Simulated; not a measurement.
Debugging a displacement scan with seeded SCF runs of ZrIr3, space group Pm-3m (the DFT code, driven from Python).

Contents of `zrir3.extxyz`:
```text
4
Lattice="3.94 0.0 0.0 0.0 3.94 0.0 0.0 0.0 3.94" Properties=species:S:1:pos:R:3 pbc="T T T"
Zr    0.00000000    0.00000000    0.00000000
Ir    0.00000000    1.97000000    1.97000000
Ir    1.97000000    0.00000000    1.97000000
Ir    1.97000000    1.97000000    0.00000000
```

Script `walk_zrir3.py`:
```python
"""Move one atom of ZrIr3 step by step, each SCF seeded by the last."""

import dft as az
import numpy as np

XC = "PBE"
FILLING = "Fermi-Dirac"

xtal = az.Crystal.from_extxyz("zrir3.extxyz")

start = np.array(xtal.resolved().sites[1].position)
previous, rows = None, []
for step in range(5):
    target = start + step * 0.01 * np.eye(3)[2]
    calc = (
        xtal.move(1, to=target).calculation()
        .basis(41 * az.Ry)
        .kpoints(4)
        .functional(XC)
        .occupations(FILLING)
        .forces()
    )
    session = calc.session()
    if previous is not None:
        session.seed_next_step(previous)
    previous = session.execute()
    rep = previous.report
    rows.append((step, rep["lagrangian_ev"], float(np.linalg.norm(rep["forces_ev_ang"][1])), rep["n_iterations"], rep["n_symmetry_ops"]))
rows = [(row[0], 1000 * (row[1] - rows[0][1]), *row[2:]) for row in rows]
print("          step          dE meV  force on it eV/A      iterations      operations")
for row in rows:
    print(f"{str(row[0]):>14s}  {row[1]:14.3f}  {row[2]:16.4f}  {row[3]:14d}  {row[4]:14d}")
```

```console
$ python walk_zrir3.py
Traceback (most recent call last):
  File "walk_zrir3.py", line 26, in <module>
    previous = session.execute()
               ^^^^^^^^^^^^^^^
  ...
AttributeError: 'dft.Session' object has no attribute 'execute'
$ echo $?
1
```
(Library frames cut from the traceback.)

Find the fault and give the corrected script.

The fault: a session has to be planned before it's executed. The change:

```diff
--- before
+++ after
@@ -25,3 +25,3 @@
         session.seed_next_step(previous)
-    previous = session.execute()
+    previous = session.plan(retain="wavefunctions").execute()
     rep = previous.report
```

After the fix:

```console
$ python walk_zrir3.py
          step          dE meV  force on it eV/A      iterations      operations
             0           0.000            0.0000               6              48
             1           8.427            0.4308               6               4
             2          34.344            0.8908               6               4
             3          79.100            1.3868               6               4
             4         144.070            1.9167               6               4
```

Reading the output:
- The run is spin-unpolarised.
- The mesh is modest for a metal, so energies can be off by several to tens of meV an atom and pressures by half a GPa or more; differences at equal mesh fare better.
- Spin-orbit coupling, which matters for elements this heavy, is left out.
- The structure is a deposited one; some such entries were measured under pressure or heat, so a shift against it needn't be the functional's error alone.
- The first step keeps the crystal's symmetry; the moved atom lowers it.
- Run time: 31 s on 1 thread of Arm Neoverse V2, with other jobs on the host, peak memory 0.43 GiB.

(Lines on the test bed's own set-up are left out of the output.)
